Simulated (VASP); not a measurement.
Crystal: ScF3.

```
Sc F
1.0
     4.01245    0.00000    0.00000
     0.00000    4.01245    0.00000
     0.00000    0.00000    4.01245
Sc F
1 3
Direct
  0.00000 0.00000 0.00000
  0.00000 0.00000 0.50000
  0.00000 0.50000 0.00000
  0.50000 0.00000 0.00000
```

- Program: VASP 6.6.1
- Task: relaxation of cell and atoms
- Functional: PBE
- Dispersion: D4
- Potentials or basis: VASP PAW PBE potentials, release 64 (Sc_sv, F)
- Cutoff: 600 eV
- k mesh: 7 × 7 × 7
- Occupations: fermi-dirac, width 0.05 eV
- Spin: no spin polarisation

At the start: pressure 2.9 GPa; volume 16.15 Å³/atom.

Question: Where does the relaxation end?

Answer: Over 3 steps the energy falls by 4.6 meV/atom and the volume is 16.65 Å³/atom (+3.1 %); space group Pm-3m (No. 221, to 0.05 Å).

Step by step:
| step | energy change (eV) | largest force (eV/Å) | pressure (GPa) | volume (Å³) |
| --- | --- | --- | --- | --- |
| 1 | 0.0000 | 0.0000 | 2.92 | 64.60 |
| 2 | -0.0156 | 0.0000 | -1.06 | 67.39 |
| 3 | -0.0182 | 0.0000 | -0.01 | 66.62 |

Final structure:
```yaml
crystal:
  lattice:
    - [4.05380, 0.00000, 0.00000]
    - [0.00000, 4.05380, 0.00000]
    - [0.00000, 0.00000, 4.05380]
  atoms:
    - { symbol: Sc, position: [0.00000, 0.00000, 0.00000] }
    - { symbol: F, position: [0.00000, 0.00000, 0.50000] }
    - { symbol: F, position: [0.00000, 0.50000, 0.00000] }
    - { symbol: F, position: [0.50000, 0.00000, 0.00000] }
```

Cost: the PBE+D4 cell relaxation behind this (4 atoms in its input) took 75 s of wall time on one MPI rank of Intel Xeon Platinum 8488C (Sapphire Rapids). The command was `mpirun -np 1 vasp_std > vasp.out`. The host was shared, so the time is rough.
